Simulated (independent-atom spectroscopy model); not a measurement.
# Neutron scattering length density of CoWO₄

Material: CoWO₄, density 7.749 g/cm³ (from a cell in the Crystallography Open Database). Calculated from tabulated bound coherent scattering lengths (real part) and cross sections, with absorption scaled as 1/v; nuclear scattering only.

Input settings:

```yaml
task: "neutron"
elements: ["Co", "W", "O"]
counts: [1, 1, 4]
density: 7.749   # g/cm^3
wavelength: 1.0   # A
hydrogen: "none present"
```

Wavelength 1 Å.

```
Scattering length density                                : 4.63 × 10⁻⁶ Å⁻²
Critical q                                               : 0.0153 Å⁻¹
Absorption coefficient                                   : 0.469 cm⁻¹
Incoherent coefficient                                   : 0.0978 cm⁻¹
N × coherent cross section (no crystal structure)        : 0.314 cm⁻¹
1/e length, absorption and incoherent                    : 17.6 mm
X-ray scattering length density at Cu Kα (rₑNΣf₁, Henke) : 53.9 × 10⁻⁶ Å⁻²
```
